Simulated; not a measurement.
## Relaxing tin (alpha-Sn (diamond))

The calculation used DFT, revPBE, plane waves (420 eV) with PAW, scalar-relativistic. (PAW data from PBE, frozen cores regenerated.)

k-point mesh 9×9×9, Fermi-Dirac smearing 0.1 eV, no spin polarisation. Cell and atoms relax.

Starting structure:

```yaml
crystal:
  lattice:
    - [0.00000, 3.24560, 3.24560]
    - [3.24560, 0.00000, 3.24560]
    - [3.24560, 3.24560, 0.00000]
  atoms:
    - { symbol: Sn, position: [0.50000, 0.50000, 0.50000] }
    - { symbol: Sn, position: [0.75000, 0.75000, 0.75000] }
```

**Question.** The pressure at the start is 4.2 GPa. By how much does the volume change?

**Answer.** From 34.19 to 37.81 Å³ per atom, 10.6 %. The final cell has a = 6.713 Å.

**Question.** How much energy does the relaxation gain?

**Answer.** 43.4 meV per atom.

Time and hardware: a run of the revPBE relaxation behind this (2 atoms in its input) needed 2.6 s of wall time on 4 threads (processor not recorded). The program was a development build.
